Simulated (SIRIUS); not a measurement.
# AlAs (F-43m) in SIRIUS: reference runs

How does AlAs come out in PBE? The cell is run as given.

All numbers are computed with SIRIUS 7.10.0; they aren't measurements. Logs are shortened: lines on timing, memory, paths and dates and some standing lists are left out, and cuts for length are marked. The log counts tension as positive stress, the text compression.

**Experimental background.**

From a printed reference work, data compilation, for a bulk crystal of AlAs at 4 K: band gap 2.229 ± 0.001 eV (an exciton energy, a little under the gap).

The runs below are set against these values where they give the same quantity.

### 1 The structure

The structure is cubic, space group F-43m (No. 216). The conventional cell has a = 5.661 Å, b = 5.661 Å, c = 5.661 Å, α = 90.00°, β = 90.00°, γ = 90.00°. Around As (site symmetry -43m) lie 4 Al at 2.45 Å. Al (site symmetry -43m) is surrounded by 4 As at 2.45 Å.

### 2 Single point, PBE

File sirius.json:

```json
{
  "control": {
    "processing_unit": "cpu",
    "verbosity": 2,
    "num_bands_to_print": 16,
    "print_forces": true,
    "print_stress": true
  },
  "parameters": {
    "electronic_structure_method": "pseudopotential",
    "xc_functionals": ["XC_GGA_X_PBE", "XC_GGA_C_PBE"],
    "gk_cutoff": 9.2,
    "pw_cutoff": 18.4,
    "ngridk": [8, 8, 8],
    "shiftk": [0, 0, 0],
    "smearing": "fermi_dirac",
    "smearing_width": 0.0018374661,
    "num_bands": 16,
    "num_mag_dims": 0,
    "num_dft_iter": 100,
    "energy_tol": 1e-08,
    "density_tol": 1e-06
  },
  "iterative_solver": {
    "type": "davidson",
    "min_tolerance": 1e-10
  },
  "mixer": {
    "type": "anderson",
    "beta": 0.7,
    "max_history": 8
  },
  "settings": {
    "tol_ne": 1e-10
  },
  "unit_cell": {
    "lattice_vectors": [
      [0.0, 5.348680823141, 5.348680823141],
      [5.348680823141, 0.0, 5.348680823141],
      [5.348680823141, 5.348680823141, 0.0]
    ],
    "atom_coordinate_units": "lattice",
    "atom_types": ["As", "Al"],
    "atom_files": {
      "Al": "Al.json",
      "As": "As.json"
    },
    "atoms": {
      "As": [
        [0.75, 0.75, 0.75]
      ],
      "Al": [
        [0.0, 0.0, 0.0]
      ]
    }
  }
}
```

Potentials or basis: PseudoDojo 0.4.1 PBE standard (scalar relativistic).

Run with:

```bash
upf_to_json Al.upf
upf_to_json As.upf
OMP_NUM_THREADS=1 sirius.scf --input=sirius.json --output=out.json --task=0
```

What it wrote:

```text
[info] SIRIUS version : 7.10.0
[info] number of MPI ranks           : 1
[info] MPI grid                      : 1 1
[info] maximum number of OMP threads : 1
[fft] FFT context for density and potential
[fft] =====================================
[fft]   comm size                             : 1
[fft]   plane wave cutoff                     : 18.4
[fft]   grid size                             : 48 48 48   total : 110592
[fft]   grid limits                           : -23 24   -23 24   -23 24
[fft]   number of G-vectors within the cutoff : 16156
[fft]   local number of G-vectors             : 16156
[fft]   number of G-shells                    : 874
[fft] FFT context for coarse grid
[fft] =====================================
[fft]   comm size                             : 1
[fft]   plane wave cutoff                     : 18.4
[fft]   grid size                             : 48 48 48   total : 110592
[fft]   grid limits                           : -23 24   -23 24   -23 24
[fft]   number of G-vectors within the cutoff : 16156
[fft]   local number of G-vectors             : 16156
[fft]   number of G-shells                    : 874
[unit cell] lattice vectors
[unit cell]   a1 :       0.0000000000      5.3486808231      5.3486808231
[unit cell]   a2 :       5.3486808231      0.0000000000      5.3486808231
[unit cell]   a3 :       5.3486808231      5.3486808231      0.0000000000
[unit cell] reciprocal lattice vectors
[unit cell]   b1 :      -0.5873584081      0.5873584081      0.5873584081
[unit cell]   b2 :       0.5873584081     -0.5873584081      0.5873584081
[unit cell]   b3 :       0.5873584081      0.5873584081     -0.5873584081
[unit cell] unit cell volume :       306.03425702 [a.u.^3]
[unit cell] 1/sqrt(omega)    :         0.05716300
[unit cell] MT volume        :         0.00000000 ( 0.00%)
[unit cell] IT volume        :       306.03425702 (100.00%)
[unit cell] number of atom types : 2
[unit cell] type id : 0 symbol : As mt_radius :  13.570000 num_atoms : 1
[unit cell] type id : 1 symbol : Al mt_radius :  18.750000 num_atoms : 1
[unit cell] total number of atoms : 2
[unit cell] number of symmetry classes : 2
[unit cell] number of PAW atoms : 0
[unit cell] atom id  type id  class id             position                      vector_field
[unit cell] ------------------------------------------------------------------------------------------
[unit cell]      0        0        0      0.75000   0.75000   0.75000      0.00000   0.00000   0.00000
[unit cell]      1        1        1      0.00000   0.00000   0.00000      0.00000   0.00000   0.00000
[unit cell] atom id         position (Cartesian, a.u.)
[unit cell] ---------------------------------------------
[unit cell]      0       8.023021    8.023021    8.023021
[unit cell]      1       0.000000    0.000000    0.000000
[unit cell] class id : 0 atom id : 0
[unit cell] class id : 1 atom id : 1
[unit cell] minimum bond length:     4.632093
[unit cell] total number of pseudo wave-functions: 13
[sym] space group number   : 216
[sym] international symbol : F-43m
[sym] Hall symbol          : F -4 2 3
[sym] space group transformation matrix :
[sym]   0.0000  0.5000  0.5000
[sym]  -0.5000 -0.5000  0.0000
[sym]   0.5000  0.0000  0.5000
[sym] space group origin shift :
[sym]   0.0000  0.0000  0.0000
[sym] number of space group operations  : 24
[sym] number of magnetic group operations : 24
[sym] metric tensor error: 0.0000e+00
[sym] rotation matrix error: 7.6989e-17
[sym] symmetry operations
[... list of symmetry operations ...]
[atom type] label          : As
[atom type] --------------------------------------------------------------------------------
[atom type] symbol         : As
[atom type] name           :
[atom type] zn             : 15
[atom type] mass           : 0
[atom type] mt_radius      : 13.57
[atom type] num_mt_points  : 1358
[atom type] grid_origin    : 0
[atom type] grid_name      : external
[atom type] number of core electrons    : 0
[atom type] number of valence electrons : 15
[atom type] total number of radial functions : 6
[atom type] lmax of radial functions         : 2
[atom type] max. number of radial functions  : 2
[... 193 lines left out ...]
[find] Total energy                   :    -108.41981361 (Ha),    -216.83962722 (Ry)
[find] Free energy (E-TS)             :    -108.41981361 (Ha),    -216.83962723 (Ry)
[find] band gap (eV)                  :       1.43712745
[find] Efermi                         :       0.26552591
[find] iteration : 3, RMS : 9.495193699977e-05, energy difference : -8.276076604830e-05
[find] Hartree energy of density residual : 1.015160692377e-07
[find] | SCF iteration   4 out of 100|
[diagonalize] iterative solver tolerance (occupied, empty): 9.49519e-06 9.49519e-06
[... 83 lines left out ...]
[find] Free energy (E-TS)             :    -108.41982425 (Ha),    -216.83964850 (Ry)
[find] band gap (eV)                  :       1.43934445
[find] Efermi                         :       0.26561235
[find] iteration : 13, RMS : 3.214988813973e-09, energy difference : -1.148237060988e-11
[find] Hartree energy of density residual : 1.799832618492e-15
[find] | SCF iteration  14 out of 100|
[diagonalize] iterative solver tolerance (occupied, empty): 2.90326e-10 2.90326e-10
[diagonalize] average number of iterations: 2.27586
[find] Total energy                   :    -108.41982425 (Ha),    -216.83964849 (Ry)
[find] Free energy (E-TS)             :    -108.41982425 (Ha),    -216.83964850 (Ry)
[find] band gap (eV)                  :       1.43934455
[find] Efermi                         :       0.26561234
[find] iteration : 14, RMS : 2.216909250424e-09, energy difference : -2.074784788419e-12
[find] Hartree energy of density residual : 1.090939863719e-15
[find] bands are converged : true
[find] iterative solver converged : false
[find] +------------------------------+
[find] | SCF iteration  15 out of 100|
[find] +------------------------------+
[diagonalize] iterative solver tolerance (occupied, empty): 1.45163e-10 1.45163e-10
[diagonalize] average number of iterations: 1.44828
[diagonalize] Lowest band energies
[diagonalize] ik:    0   -1.027465   -1.027465   -1.027465   -1.027050   -1.027050   -0.197322    0.238882    0.238882    0.238882    0.314069    0.396794    0.396794    0.396794    0.565732    0.571370    0.571370
[diagonalize] ik:    1   -1.027463   -1.027459   -1.027459   -1.027049   -1.027049   -0.191714    0.186469    0.232972    0.232972    0.341515    0.407159    0.407159    0.411697    0.549011    0.549011    0.592139
[diagonalize] ik:    2   -1.027459   -1.027447   -1.027447   -1.027047   -1.027047   -0.176155    0.114540    0.221306    0.221306    0.335066    0.419709    0.419709    0.476017    0.545191    0.545191    0.585051
[diagonalize] ik:    3   -1.027454   -1.027435   -1.027435   -1.027045   -1.027045   -0.156036    0.057687    0.211987    0.211987    0.322439    0.415500    0.415500    0.522592    0.593128    0.593128    0.597375
[diagonalize] ik:    4   -1.027453   -1.027431   -1.027431   -1.027043   -1.027043   -0.145292    0.034357    0.208600    0.208600    0.317677    0.411214    0.411214    0.524101    0.650353    0.664646    0.664646
[diagonalize] ...
[diagonalize] ik:   24   -1.027476   -1.027415   -1.027405   -1.027062   -1.027027   -0.137978    0.062105    0.145088    0.164057    0.342197    0.375673    0.477668    0.562197    0.609653    0.651036    0.730525
[diagonalize] ik:   25   -1.027462   -1.027424   -1.027400   -1.027058   -1.027030   -0.127940    0.051443    0.121251    0.158041    0.357203    0.427025    0.462232    0.538157    0.574424    0.666103    0.715651
[diagonalize] ik:   26   -1.027450   -1.027435   -1.027406   -1.027054   -1.027035   -0.131521    0.055845    0.115936    0.169672    0.373951    0.432981    0.461219    0.525754    0.554284    0.605655    0.760551
[diagonalize] ik:   27   -1.027479   -1.027408   -1.027394   -1.027065   -1.027023   -0.124588    0.045038    0.140001    0.145664    0.330807    0.364140    0.537702    0.564630    0.628070    0.694122    0.700372
[diagonalize] ik:   28   -1.027452   -1.027435   -1.027394   -1.027058   -1.027031   -0.124000    0.052152    0.122242    0.135218    0.398063    0.446454    0.448724    0.462022    0.628705    0.693777    0.702114
[find] Charges and magnetic moments
[find] --------------------------------------------------------------------------------
[find] total charge          : 18.000000
[find] Energy
[find] --------------------------------------------------------------------------------
[find] valence_eval_sum               :      -9.73353394
[find] <rho|V^{XC}>                   :     -17.14428516
[find] <rho|E^{XC}>                   :     -24.85438032
[find] <mag|B^{XC}>                   :       0.00000000
[find] <rho|V^{H}>                    :      74.91366420
[find] one-electron contribution      :     -67.50291298 (Ha),    -135.00582597 (Ry)
[find] hartree contribution           :      37.45683210
[find] xc contribution                :     -24.85438032
[find] ewald contribution             :     -53.51936302
[find] PAW contribution               :       0.00000000
[find] smearing (-TS)                 :      -0.00000000
[find] SCF correction                 :      -0.00000002
[find] Total energy                   :    -108.41982425 (Ha),    -216.83964849 (Ry)
[find] Free energy (E-TS)             :    -108.41982425 (Ha),    -216.83964850 (Ry)
[find] band gap (eV)                  :       1.43934456
[find] Efermi                         :       0.26561234
[find] iteration : 15, RMS : 1.964703421728e-09, energy difference : -1.534772309242e-12
[find] Hartree energy of density residual : 1.481602535132e-16
[find] bands are converged : true
[find] iterative solver converged : true
[find] converged after 16 SCF iterations!
[find] Charges and magnetic moments
[find] --------------------------------------------------------------------------------
[find] total charge          : 18.000000
[find] Energy
[find] --------------------------------------------------------------------------------
[find] valence_eval_sum               :      -9.73353394
[find] <rho|V^{XC}>                   :     -17.14428516
[find] <rho|E^{XC}>                   :     -24.85438032
[find] <mag|B^{XC}>                   :       0.00000000
[find] <rho|V^{H}>                    :      74.91366420
[find] one-electron contribution      :     -67.50291298 (Ha),    -135.00582597 (Ry)
[find] hartree contribution           :      37.45683210
[find] xc contribution                :     -24.85438032
[find] ewald contribution             :     -53.51936302
[find] PAW contribution               :       0.00000000
[find] smearing (-TS)                 :      -0.00000000
[find] SCF correction                 :      -0.00000002
[find] Total energy                   :    -108.41982425 (Ha),    -216.83964849 (Ry)
[find] Free energy (E-TS)             :    -108.41982425 (Ha),    -216.83964850 (Ry)
[find] band gap (eV)                  :       1.43934456
[find] Efermi                         :       0.26561234
[ground_state] === stress tensor components [kbar] ===
[ground_state] === stress_kin ===
[ground_state] -49355.499303   -0.000000    0.000000
[ground_state]    -0.000000-49355.499303    0.000000
[ground_state]     0.000000    0.000000-49355.499303
[ground_state] === stress_har ===
[ground_state] -12003.208549   -0.000000    0.000000
[ground_state]    -0.000000-12003.208549    0.000000
[ground_state]     0.000000    0.000000-12003.208549
[ground_state] === stress_ewald ===
[ground_state] 17150.518068    0.000000   -0.000000
[ground_state]     0.00000017150.518068   -0.000000
[ground_state]    -0.000000   -0.00000017150.518068
[ground_state] === stress_vloc ===
[ground_state]  3099.651912    0.000000    0.000000
[ground_state]     0.000000 3099.651912   -0.000000
[ground_state]     0.000000   -0.000000 3099.651912
[ground_state] === stress_xc ===
[ground_state] -7125.902575   -0.000000    0.000000
[ground_state]    -0.000000-7125.902575    0.000000
[ground_state]     0.000000    0.000000-7125.902575
[ground_state] === stress_core ===
[ground_state] 12842.831177    0.000000   -0.000000
[ground_state]     0.00000012842.831177   -0.000000
[ground_state]    -0.000000   -0.00000012842.831177
[ground_state] === stress_nonloc ===
[ground_state] 35365.931511    0.000000    0.000000
[ground_state]     0.00000035365.931511   -0.000000
[ground_state]     0.000000   -0.00000035365.931511
[ground_state] === stress_us_nl ===
[ground_state] 35365.931511    0.000000    0.000000
[ground_state]     0.00000035365.931511   -0.000000
[ground_state]     0.000000   -0.00000035365.931511
[ground_state] === stress_total ===
[ground_state]   -25.677759   -0.000000   -0.000000
[ground_state]    -0.000000  -25.677759    0.000000
[ground_state]    -0.000000    0.000000  -25.677759
[ground_state] ==== total Forces in Ha/bohr =====
[ground_state] atom:    0, force:      -0.0000000      0.0000000     -0.0000000
[ground_state] atom:    1, force:       0.0000000      0.0000000     -0.0000000
[ground_state] ==== ultrasoft contribution from Qij =====
[ground_state] atom:    0, force:       0.0000000      0.0000000      0.0000000
[ground_state] atom:    1, force:       0.0000000      0.0000000      0.0000000
[ground_state] ==== non-local contribution from Beta-projector =====
[ground_state] atom:    0, force:      -0.0000000      0.0000000      0.0000000
[ground_state] atom:    1, force:       0.0000000      0.0000000      0.0000000
[ground_state] ==== contribution from local potential =====
[ground_state] atom:    0, force:       0.0000000      0.0000000     -0.0000000
[ground_state] atom:    1, force:       0.0000000      0.0000000     -0.0000000
[ground_state] ==== contribution from core density =====
[ground_state] atom:    0, force:       0.0000000      0.0000000      0.0000000
[ground_state] atom:    1, force:       0.0000000      0.0000000      0.0000000
[ground_state] ==== Ewald forces from ions =====
[ground_state] atom:    0, force:      -0.0000000      0.0000000     -0.0000000
[ground_state] atom:    1, force:       0.0000000      0.0000000      0.0000000
[~DFT_ground_state] local op. applied: 16329
[~DFT_ground_state] evp. work count: 3966.37
[~DFT_ground_state] number of iterative solver steps: 1502
```

Run time: 54 s. Hardware: 1 thread of Arm Neoverse V1, shared host; peak memory 0.38 GiB.

What came out:

```
Free energy            : -2950.2537 eV
Pressure               : 2.6 GPa
Band gap on the k mesh : 1.44 eV
```

### 3 Against experiment

Step 2. Against the measured gap of AlAs, 2.229 eV (an exciton energy, a little under the gap; 4 K; a printed reference work, data compilation), the calculated 1.44 eV is off by -0.79 eV. Spin-orbit coupling on As is left out. The value is that of PBE on a finite k mesh, which can miss the band edges, without temperature or zero-point motion. Semilocal functionals fall short of measured gaps as a rule.
